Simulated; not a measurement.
## Squeezing and stretching LiInSi₂O₆

Reference cell: an entry of the Crystallography Open Database (COD), its atoms then relaxed with PBE in this cell.

```yaml
crystal:
  lattice:
    - [4.90350, -4.52750, 0.00000]
    - [4.90350, 4.52750, 0.00000]
    - [-1.88429, 0.00000, 5.04244]
  atoms:
    - { symbol: Li, position: [0.75744, 0.24256, 0.25000] }
    - { symbol: Li, position: [0.24256, 0.75744, 0.75000] }
    - { symbol: In, position: [0.10943, 0.89057, 0.25000] }
    - { symbol: In, position: [0.89057, 0.10943, 0.75000] }
    - { symbol: Si, position: [0.21835, 0.38794, 0.27989] }
    - { symbol: Si, position: [0.61206, 0.78165, 0.22011] }
    - { symbol: Si, position: [0.78165, 0.61206, 0.72011] }
    - { symbol: Si, position: [0.38794, 0.21835, 0.77989] }
    - { symbol: O, position: [0.03969, 0.20690, 0.16507] }
    - { symbol: O, position: [0.79310, 0.96031, 0.33493] }
    - { symbol: O, position: [0.96031, 0.79310, 0.83493] }
    - { symbol: O, position: [0.20690, 0.03969, 0.66507] }
    - { symbol: O, position: [0.12906, 0.61731, 0.37765] }
    - { symbol: O, position: [0.38269, 0.87094, 0.12235] }
    - { symbol: O, position: [0.87094, 0.38269, 0.62235] }
    - { symbol: O, position: [0.61731, 0.12906, 0.87765] }
    - { symbol: O, position: [0.33009, 0.38202, 0.03863] }
    - { symbol: O, position: [0.61798, 0.66991, 0.46137] }
    - { symbol: O, position: [0.66991, 0.61798, 0.96137] }
    - { symbol: O, position: [0.38202, 0.33009, 0.53863] }
```

Atom numbers follow the list; atoms alike are taken as one site, whose name carries the number of the first.

The numbers come from a DFT calculation (PBE, plane waves and PAW, scalar-relativistic, 420 eV cutoff, Γ-centred 4×4×4 k-points, Fermi–Dirac smearing 0.02 eV).

The cell is scaled uniformly, and the ions relax again at each size.

| V/V₀ | pressure (GPa) | gap on the k-mesh (eV) |
| --- | --- | --- |
| 0.95 | 11.3 | 4.22 |
| 0.97 | ? | ? |
| 0.98 | 7.2 | 4.05 |
| 0.99 | 5.9 | 3.98 |
| 1.00 | 4.7 | 3.92 |

Problem. Estimate the row at V/V₀ = 0.97, the equilibrium volume and the bulk modulus.

Solution. pressure (GPa): 8.5; gap on the k-mesh (eV): 4.11. Worked: a parabola in ln(V/V₀) through the other 4 rows gives 8.5 GPa there. It crosses zero pressure at V/V₀ = 1.042, the equilibrium volume of this functional, where the bulk modulus is B = −dP/d ln V = 107 GPa. The shape of the cell is held, so in this non-cubic crystal both values are those of uniform scaling, and B is an upper bound to the hydrostatic one. The gap falls as the cell grows, by 0.060 eV per per cent of volume.

PBE gaps are too small, by a third to a half in many semiconductors; their changes with volume are better.

Run times: 5 timed runs behind this (inputs of 20 atoms) took 40 to 88 s of wall time each (median 45 s), on 4 threads of Intel Xeon Platinum 8259CL (Skylake/Cascade Lake). Launch command: `dft run input.yaml --threads 4 --pin off --max-ram 8192MiB --backend cpu --events-out ev --progress --plain --runs-dir out`. The hosts were shared, and the program was a development build.
